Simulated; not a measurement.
# NiPt (P4/mmm): notebook

One crystal, NiPt, is run at these levels: PBEsol; tasks: single point.

All numbers are computed with an electronic-structure code; they aren't measurements. Logs are shortened: lines on timing, memory, paths and dates and some standing lists are left out, and cuts for length are marked.

### Step 1. The structure

The structure is tetragonal, space group P4/mmm (No. 123). The conventional cell has a = 2.710 Å, b = 2.710 Å, c = 3.578 Å, α = 90.00°, β = 90.00°, γ = 90.00°. Around Pt (site symmetry 4/mmm) lie 8 Ni at 2.62 Å and 4 Pt at 2.71 Å. Around Ni (site symmetry 4/mmm) lie 8 Pt at 2.62 Å and 4 Ni at 2.71 Å.

The cell comes from a database or a generator and needn't be the stable form of this composition.

### Step 2. Single point, PBEsol, collinear spin, ferromagnetic start

File input.yaml:

```yaml
crystal:
  lattice:
    - [2.7099397941, 0.0, 0.0]
    - [0.0, 2.7099397941, 0.0]
    - [0.0, 0.0, 3.57832]
  atoms:
    - { symbol: Pt, position: [0.0, 0.0, 0.0] }
    - { symbol: Ni, position: [0.5, 0.5, 0.5], spin: 1.0 }
kpoints:
  mp_grid: { grid: [10, 10, 8] }
scf:
  occupations: { method: fermi_dirac, width: 0.05 }
hamiltonian:
  xc: pbesol
  pseudopotentials: { kind: all_electron, lapw: { basis_error: 0.001 } }
magnetization:
  spin_polarized: true
output:
  forces: true
  stress: true
  eigenvalues: true
```

Potentials or basis: all-electron LAPW, scalar-relativistic.

Command:

```console
$ dft run input.yaml --threads 2 --pin off --max-ram 6144MiB --backend cpu --events-out ev --progress --plain --runs-dir out
```

The program printed:

```text
Warning: RAYON_NUM_THREADS=2 ignored (pool sized by the plan → 2); use --threads N
LAPW: plane waves up to 8.742 Å⁻¹, error target 1.0e-3 eV per atom; small_component_spin mean_spin; Ni in spheres of 1.278 Å, 18 of its electrons in bands, Dirac shells []; Pt in spheres of 1.343 Å, 42 of its electrons in bands, Dirac shells [] (how accurate: hamiltonian.pseudopotentials.lapw.basis_error, Limitations)
Engine: dft, x86_64-unknown-linux-gnu
Pseudopotentials: kind: all_electron
Pseudopotential: Pt, LAPW, valence charge 42, lapw/all_electron/scalar/gaussian/Pt, Koelling and Harmon's equation, gaussian nucleus
Pseudopotential: Ni, LAPW, valence charge 18, lapw/all_electron/scalar/gaussian/Ni, Koelling and Harmon's equation, gaussian nucleus
Functional definition: PBEsol
  exchange = pbesol_x
  correlation = pbesol_c
Crystal: 2 atoms, lattice volume = 26.278 Å³
Basis set: ecut = 291.17566697344745 eV, 309 PW (Γ), exchange–correlation at level 2
Bands: 37, of which v1, the nominal top of the filled ones, is band 30 counted from 1 (29 counted from 0)
Symmetry: 16 space group operations
Space group: P4/mmm (ITA 123), of the structure as read, at distance tolerance 3.0e-5 Å
Magnetic group: BNS 123.339 (UNI 999), of the structure as read, at distance tolerance 3.0e-5 Å
k-points: 105 of 800
Non-local potential: Pt, projectors of the file, none
Non-local potential: Ni, projectors of the file, none
Initial density: superposition of atomic densities (chi_scale 0.1, normalization cell)
Starting moments: Σ|m| = 1 μB on 1 of 2 sites
Initial wavefunctions: plane waves of lowest kinetic energy (no species holds an atomic orbital)
Functional: x = pbesol(κ = 0.804, μ = 0.12345679012345678), c = pbesol(β = 0.046)
iter 1 solved again at ethr=6.31e-3 eV; its pass at ethr=1.00e-1 eV (dr2=3.78e0 eV) is discarded
SCF iter   1: F=—  HF=-542167.458618 eV  |F-HF|=—  |Δ(HF+E_count)|=         —  Δρ=6.25e-2 (↑3.18e-2 ↓6.25e-2)  dr2=3.78e0  dr2_m=1.32e-1  M=0.375 μB ∫|m|=0.387 μB  β_m=0.30  ethr=6.31e-3  ⟨swp⟩=2.0  Hψ=49588  notcnv=0
Mixer restart at iter 1: flushing history
[... 15 lines left out ...]
SCF iter  12: F=—  HF=-542166.439507 eV  |F-HF|=—  |Δ(HF+E_count)|=   2.69e-6  Δρ=2.06e-5 (↑1.88e-5 ↓2.06e-5)  dr2=8.67e-7  dr2_m=9.30e-9  M=1.099 μB ∫|m|=1.178 μB  β_m=0.83  ethr=1.09e-7  ⟨swp⟩=2.0  Hψ=22463  notcnv=0
SCF iter  13: F=—  HF=-542166.439507 eV  |F-HF|=—  |Δ(HF+E_count)|=   1.09e-7  Δρ=1.75e-5 (↑1.35e-5 ↓1.75e-5)  dr2=6.39e-7  dr2_m=3.42e-9  M=1.099 μB ∫|m|=1.178 μB  β_m=0.92  ethr=1.45e-9  ⟨swp⟩=2.0  Hψ=22463  notcnv=0
SCF iter  14: F=—  HF=-542166.439507 eV  |F-HF|=—  |Δ(HF+E_count)|=   6.23e-8  Δρ=6.53e-6 (↑5.48e-6 ↓6.53e-6)  dr2=9.80e-8  dr2_m=2.40e-10  M=1.099 μB ∫|m|=1.178 μB  β_m=0.74  ethr=1.07e-9  ⟨swp⟩=2.0  Hψ=22463  notcnv=0
SCF iter  15: F=—  HF=-542166.439507 eV  |F-HF|=—  |Δ(HF+E_count)|=   4.83e-8  Δρ=1.26e-6 (↑1.26e-6 ↓1.19e-6)  dr2=3.26e-9  dr2_m=7.56e-12  M=1.099 μB ∫|m|=1.178 μB  β_m=0.80  ethr=1.63e-10  ⟨swp⟩=2.0  Hψ=22463  notcnv=0
SCF iter  16: F=-542166.439507 eV  HF=-542166.439507 eV  |F-HF|=1.51e-9  |Δ(HF+E_count)|=   3.03e-9  Δρ=6.62e-7 (↑6.62e-7 ↓6.52e-7)  dr2=7.31e-10  dr2_m=1.24e-12  M=1.099 μB ∫|m|=1.178 μB  ethr=6.76e-12 (applied; sched 5.43e-12)  ⟨swp⟩=2.0  Hψ=22463  notcnv=0
SCF 1 converged in 16 iterations: F = -542166.439507 eV  dr2 = 7.31e-10
SCF converged after 16 iterations
Magnetization: 1.0993 μB (30.5497 up, 29.4503 down)
Absolute magnetization: 1.1780 μB (∫|ρ↑−ρ↓|)
Spin contamination: 0.0100 ħ² per cell (⟨S²⟩ above its minimum at these occupations)
Per-site moments (μB) at R_I (Å): [(0.3674446529208737, 1.3432963560963493), (0.7597669533793141, 1.2783405647209862)]
Free energy (F): -542166.439507 eV
Harris-Foulkes:  -542166.439507 eV  (|F-HF|=1.51e-9)
Internal energy: -542166.414804 eV  (E = F + TS)
E sigma→0 (E₀):  -542166.427155 eV
Entropy (-TS):   -0.024703 eV (-12.351 meV/atom)
Fermi energy:    23.891490 eV
--- Per-component energies (eV) ---
  E_band       = -3693.149663
  E_kinetic    = 610681.847536
  E_xc         = -11248.681774
  E_electrostatic = -1141599.580566  (all electrons and nuclei)
  E_smearing   = -0.024703  (= −TS)
  E_closure    = 0.000000  (closes the sum)
  E_atoms      = -542151.527192  (free atoms, spherical and without spin; not in F)
  Σ components = -542166.439507   (vs F -542166.439507, Δ=0.00e0)
  Basis errors (estimates in eV, not in F): energy 2.6e-4 per atom: plane waves 2.1e-4 (1.1e-4 summed), levels above the bands 8.1e-109, relativity 3.5e-8, radial functions 4.9e-5, core shells 2.8e-7; eigenvalues (radial functions only) 1.5e-6; not estimated: angular momenta, meshes, grids; target (lapw.basis_error) 1.0e-3; muffin-tin radii Ni 1.278 Å, Pt 1.343 Å
--- Forces (eV/Å), atoms counted from 1 ---
  atom   1  Pt    -0.00000000     0.00000000     0.00000000
  atom   2  Ni     0.00000000    -0.00000000     0.00000000
  max |Σ_I F_I| component: 3.20e-31 eV/Å
--- Stress (GPa, compression-positive) ---
       -5.561924       0.000000       0.000000
        0.000000      -5.561924       0.000000
        0.000000       0.000000      -5.032578
  P = ⅓ Tr σ = -5.3855 GPa (-53.855 kbar)
--- Band table (eV; the first three rows and the last of 210) ---
  k-point 0 ↑: bands = ["-279.2432", "-279.2106", "-279.2106", "-279.1895", "-279.1855", "-79.3710", "-74.7196", "-43.1943", "-43.1810", "-43.1810", "-43.1544", "-43.1454", "-43.1454", "-43.1432", "-39.9482", "-39.8597", "-39.8597", "-28.8684", "-28.7864", "-28.7864", "14.1249", "17.7623", "17.8151", "20.7636", "20.7636", "21.6215", "22.1918", "22.7720", "23.6776", "23.7824", "23.7824", "26.8358", "34.6693", "35.4880", "35.4880", "41.8122", "42.8863"]
  k-point 1 ↑: bands = ["-279.2432", "-279.2106", "-279.2106", "-279.1895", "-279.1855", "-79.3710", "-74.7196", "-43.1943", "-43.1810", "-43.1810", "-43.1544", "-43.1453", "-43.1453", "-43.1432", "-39.9482", "-39.8597", "-39.8597", "-28.8706", "-28.7864", "-28.7864", "14.3343", "17.8169", "17.8971", "20.8350", "20.8350", "21.5358", "22.2358", "22.6917", "23.5903", "23.5903", "23.6261", "25.8602", "35.8934", "35.9285", "35.9285", "41.0165", "43.3876"]
  k-point 2 ↑: bands = ["-279.2432", "-279.2106", "-279.2106", "-279.1895", "-279.1855", "-79.3710", "-74.7196", "-43.1943", "-43.1810", "-43.1810", "-43.1544", "-43.1453", "-43.1453", "-43.1432", "-39.9482", "-39.8596", "-39.8596", "-28.8759", "-28.7864", "-28.7864", "14.9199", "17.9594", "18.0980", "21.0492", "21.0492", "21.3190", "22.3583", "22.4737", "23.1046", "23.1046", "23.4856", "23.9915", "37.1408", "37.1408", "38.3549", "40.1956", "43.1228"]
  k-point 104 ↓: bands = ["-279.2071", "-279.1728", "-279.1728", "-279.1593", "-279.1540", "-78.4295", "-74.4722", "-43.1338", "-43.1329", "-43.1329", "-43.1021", "-43.0958", "-43.0958", "-43.0932", "-39.0092", "-39.0014", "-39.0014", "-28.8187", "-28.8187", "-28.5541", "17.9321", "19.1447", "19.1447", "21.1703", "21.7025", "21.7025", "22.7383", "23.0357", "23.8915", "24.9469", "31.1871", "31.2535", "31.2535", "32.6287", "33.0473", "33.0473", "33.0624"]
```

It took 72 s on 2 threads of Intel Xeon Platinum 8259CL at 2.50GHz (Skylake/Cascade Lake), shared host; peak memory 0.83 GiB.

Results:

```yaml
Free_energy: -542166.4395 eV
Pressure: -5.4 GPa
Band_gap_on_the_k_mesh: none (metal or under the smearing width)
Net_moment: 1.10 μB per cell
Absolute_moment: 1.18 μB per cell
Site_moments: Pt +0.37; Ni +0.76 μB
```

### Step 3. Single point, PBEsol

input.yaml, as its differences from that of step 2:

```diff
@@ -7,3 +7,3 @@
     - { symbol: Pt, position: [0.0, 0.0, 0.0] }
-    - { symbol: Ni, position: [0.5, 0.5, 0.5], spin: 1.0 }
+    - { symbol: Ni, position: [0.5, 0.5, 0.5] }
 kpoints:
@@ -15,4 +15,2 @@
   pseudopotentials: { kind: all_electron, lapw: { basis_error: 0.001 } }
-magnetization:
-  spin_polarized: true
 output:
```

Potentials or basis: all-electron LAPW, scalar-relativistic.

Command:

```console
$ dft run input.yaml --threads 2 --pin off --max-ram 6144MiB --backend cpu --events-out ev --progress --plain --runs-dir out
```

Wall time 28 s (2 threads of Intel Xeon Platinum 8259CL at 2.50GHz (Skylake/Cascade Lake), shared host); peak memory 0.57 GiB.

The run converged. Its results:

```yaml
Free_energy: -542166.4124 eV
Pressure: -7.2 GPa
Band_gap_on_the_k_mesh: none (metal or under the smearing width)
```

Stress tensor (GPa, compression positive):
```
-7.21  0.00  0.00
 0.00 -7.21  0.00
 0.00  0.00 -7.07
```

Levels at points of the mesh, in eV from the Fermi level:
```csv
k point,band 28,band 29,band 30,band 31,band 32,band 33
"(0.00, 0.00, 0.00)",-0.76,0.06,0.29,0.29,2.99,10.91
"(0.00, 0.00, -0.50)",-1.34,-1.29,-1.29,-0.73,-0.61,15.79
"(0.00, -0.50, 0.00)",-1.38,-1.33,-1.12,0.66,2.33,11.02
"(0.00, -0.50, -0.50)",-0.35,-0.30,-0.02,0.11,0.26,5.24
"(-0.50, -0.50, 0.00)",0.34,0.34,0.84,1.57,1.57,7.97
"(-0.50, -0.50, -0.50)",-1.03,-0.23,0.85,7.25,7.25,7.27
```

Spin-orbit coupling is left out, which matters for the levels of Pt. Spin polarisation is off, so any magnetic state and its effect on volume and gap are missing.
